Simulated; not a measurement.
CdO2H2 (P-3m1) from a database structure, relaxed with r2SCAN+rVV10 in a PAW code. It is trigonal, P-3m1 (No. 164); conventional cell a = 3.502 Å, c = 4.569 Å, 9.71 Å³ an atom. Around Cd lie 6 O at 2.30 Å; around H lie 1 O at 0.97 Å; around O lie 1 H at 0.97 Å and 3 Cd at 2.30 Å.

The axes x, y and z are those of this cell:
```
Cd H O
1.0
     3.50197    0.00000    0.00000
    -1.75099    3.03280    0.00000
     0.00000    0.00000    4.56918
Cd H O
1 2 2
Direct
  0.00000 0.00000 0.00000
  0.66667 0.33333 0.54687
  0.33333 0.66667 0.45313
  0.66667 0.33333 0.75821
  0.33333 0.66667 0.24179
```

Unstrained: With PBE the valence top lies at M and the conduction bottom at Γ, 1.780 eV higher; the smallest vertical gap, at Γ, is 2.152 eV. The r2SCAN gap is indirect, 2.305 eV (M to Γ), below the direct gap of 2.686 eV at Γ. HSE06 gives an indirect gap of 3.429 eV, from M to Γ; the least direct gap is 3.848 eV at Γ. Meshes: PBE 12×12×6, r2SCAN 12×12×6, HSE06 6×6×4. Strains are changes of length per length. After each strain the atoms were relaxed again with r2SCAN+rVV10 within the symmetry that the strain leaves, so tilts or polar shifts that break it weren't tested; points keep the names that they have in the unstrained zone. Calculated for a static, non-magnetic cell.

(1) Apply uniaxial +2.02 % along z, other directions held. How far does the gap move, against the unstrained cell?

(2) Estimate what uniaxial -5.01 % along y, other directions held does to the gap.

(3) Apply isotropic -3.73 % on every length. How far does the gap move, against the unstrained cell?

(4) Order the strained cells by their HSE06 gap, smallest first.
A. uniaxial -5.01 % along y, other directions held
B. isotropic -3.73 % on every length
C. uniaxial +2.02 % along z, other directions held

## Answers

(1) PBE: the gap goes from 1.780 to 1.791 eV (+0.011 eV). r2SCAN: the gap goes from 2.305 to 2.314 eV (+0.009 eV). HSE06: the gap goes from 3.429 to 3.441 eV (+0.012 eV).

(2) PBE: the gap goes from 1.780 to 1.850 eV (+0.070 eV). r2SCAN: the gap goes from 2.305 to 2.386 eV (+0.081 eV). HSE06: the gap goes from 3.429 to 3.519 eV (+0.090 eV).

(3) PBE: the gap goes from 1.780 to 1.922 eV (+0.142 eV). r2SCAN: the gap goes from 2.305 to 2.468 eV (+0.163 eV). HSE06: the gap goes from 3.429 to 3.601 eV (+0.172 eV).

(4) C (3.44 eV), A (3.52 eV), B (3.60 eV).

The runs are scalar-relativistic, without spin-orbit coupling.

The meshes of the hybrids are coarse, so their gaps aren't converged to the digits shown.

Wall times with 5 atoms in the input: PBE single point (4 runs), 1.7 to 3.7 s each; r2SCAN single point (4 runs), 3.9 to 8.6 s each; HSE06 single point (4 runs), 27 to 33 s each. They ran on 4 threads of Arm Neoverse V1. Launch command: `dft run input.yaml --threads 4 --pin off --max-ram 4608MiB --backend cpu --events-out ev --progress --plain --runs-dir out`. The times give a sense of scale, and aren't a controlled comparison. The hosts were shared, and the program was a development build.
